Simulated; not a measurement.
MnRh: energy less free atoms and pressure against volume per atom

Results calculated with an electronic-structure code, not measured. Periodic Kohn-Sham DFT of a crystal at fixed atoms; pressure and stress are positive in compression; the energy is the free energy less that of spherical unpolarised free atoms; site moments are those in the method's own spheres, positive along +z.

Cell of the first row (space group Pm-3m, No. 221):
```
MnRh
1.0
      2.9662     0.0000     0.0000
      0.0000     2.9662     0.0000
      0.0000     0.0000     2.9662
Mn Rh
1 1
Direct
  0.00000 0.00000 0.00000
  0.50000 0.50000 0.50000
```

Settings of every row: method all-electron LAPW; functional PBE; relativity scalar; k mesh 11x11x11; filling fermi-dirac; smearing width 0.05 eV; basis error target 1 meV/atom; nucleus gaussian.

Atom:
| element | start moment (bohr magneton) |
| --- | --- |
| Mn | 4 |
| Rh | 1 |

Limits: the cell comes from a prototype or a list of computed structures and needn't be the stable phase; with one magnetic atom in the cell only parallel moments are possible.

| row | volume per atom (Å³) | energy less free atoms (eV/atom) | pressure (GPa) | cell moment (bohr magneton) |
| --- | --- | --- | --- | --- |
| 1 | 13.049 | -8.4635 | 14.189 | 4.019 |
| 2 | 13.458 | -8.4904 | 7.05 | 4.044 |
| 3 | 13.875 | -8.5004 | 0.83 | 4.056 |
| 4 | 14.291 | ? | ? | ? |
| 5 | 14.707 | -8.4784 | -8.66 | 4.091 |

Question: what energy less free atoms and pressure should row 4 give?

Worked fit of energy less free atoms. Take u = (V_r/V)^(2/3) − 1 with V_r = 13.666 Å³ an atom, which is twice the finite (Eulerian) strain; such expansions in the strain, on which the Birch-Murnaghan equation of state is built, carry the rest volume and the bulk modulus. The shown rows have u = 0.03128, 0.01028, -0.01007, -0.04776. Least squares give energy less free atoms = −8.49738 + 0.4964 × u + 18.72 × u² eV/atom; a straight line predicts inner rows, each left out in turn, worse (root mean square 0.018 against 0.00021 eV/atom). The rows lie off it by 0.0000, -0.0001, 0.0001, 0.0000. Its lowest point lies at u = -0.0133, or V = 13.94 Å³ an atom, and the curvature there gives the bulk modulus at fixed shape and fractions, B = (4/9)(1 + u)² E″(u)/V = 186 GPa. The withheld row has u = -0.02937, so the fit gives −8.49738 + 0.4964 × (-0.02937) + 18.72 × (-0.02937)² = -8.4958 eV/atom.

The calculation gave -8.4956 eV/atom. The fit lies 0.0002 eV/atom (0.54 % of the column's range) below it; its largest miss of a shown row is 0.0001 eV/atom.

Worked fit of pressure. Take u = (V_r/V)^(2/3) − 1 with V_r = 13.666 Å³ an atom, which is twice the finite (Eulerian) strain; such expansions in the strain, on which the Birch-Murnaghan equation of state is built, carry the rest volume and the bulk modulus. The shown rows have u = 0.03128, 0.01028, -0.01007, -0.04776. Least squares give pressure = 3.8136 + 303.929 × u + 894.13 × u² GPa; a straight line predicts inner rows, each left out in turn, worse (root mean square 0.88 against 0.035 GPa). The rows lie off it by -0.006, 0.018, -0.014, 0.003 (root mean square 0.012 GPa). The pressure vanishes at u = -0.0130, or V = 13.94 Å³ an atom, and there the bulk modulus at fixed shape and fractions is B = −V dP/dV = (2/3)(1 + u) dP/du = 185 GPa. The withheld row has u = -0.02937, so the fit gives 3.8136 + 303.929 × (-0.02937) + 894.13 × (-0.02937)² = -4.342 GPa.

The calculation gave -4.373 GPa. The fit lies 0.031 GPa (0.14 % of the column's range) above it; its largest miss of a shown row is 0.018 GPa.

The other values of row 4: cell moment 4.069 bohr magneton.

Time and hardware: 5 timed runs behind this (inputs of 2 atoms) needed 14 to 34 s of wall time each (median 20 s), on one thread of AMD EPYC 9R45 (Zen 5). Launch command: `dft run input.yaml --threads 1 --pin off --max-ram 3072MiB --backend cpu --events-out ev --progress --plain --runs-dir out`. The hosts were shared with other jobs. The program was a development build.
